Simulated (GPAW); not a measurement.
The system is Sb.

```
CELL_PARAMETERS angstrom
0.00000 2.37124 2.37124
2.37124 0.00000 2.37124
2.37124 2.37124 0.00000
ATOMIC_POSITIONS crystal
Sb 0.00000 0.00000 0.00000
```

This isn't the form of Sb at room conditions, which is rhombohedral.

```yaml
Program: GPAW 26.7.0
Task: relaxation of cell and atoms
Functional: RPBE
Potentials_or_basis: the program's PAW data sets (release 1.2.1) made for this functional
Cutoff: 600 eV
Basis: pw
k_mesh: 8 × 8 × 8
Occupations: fermi-dirac, width 0.05 eV
Spin: no spin polarisation
```

At the start: pressure 3.6 GPa; volume 26.67 Å³/atom.

**Question.** How do energy, volume and symmetry change on relaxing?

**Answer.** Over 3 steps the energy falls by 17.2 meV/atom and the volume is 28.13 Å³/atom (+5.5 %); space group Fm-3m (No. 225, to 0.05 Å).

The path:
```tsv
step	energy change (eV)	largest force (eV/Å)	pressure (GPa)	volume (Å³)
1	0.0000	0.0000	3.56	26.67
2	-0.0120	0.0000	1.82	27.35
3	-0.0172	0.0000	0.10	28.13
```

Final structure:
```
Sb
1.0
     0.00000    2.41372    2.41372
     2.41372    0.00000    2.41372
     2.41372    2.41372    0.00000
Sb
1
Direct
  0.00000 0.00000 0.00000
```

Caveat: the real-space grid changes only in steps as the cell moves.

The RPBE cell relaxation behind this took 28 s (wall time) on one thread of Arm Neoverse N1. The host was shared, so the time is rough.
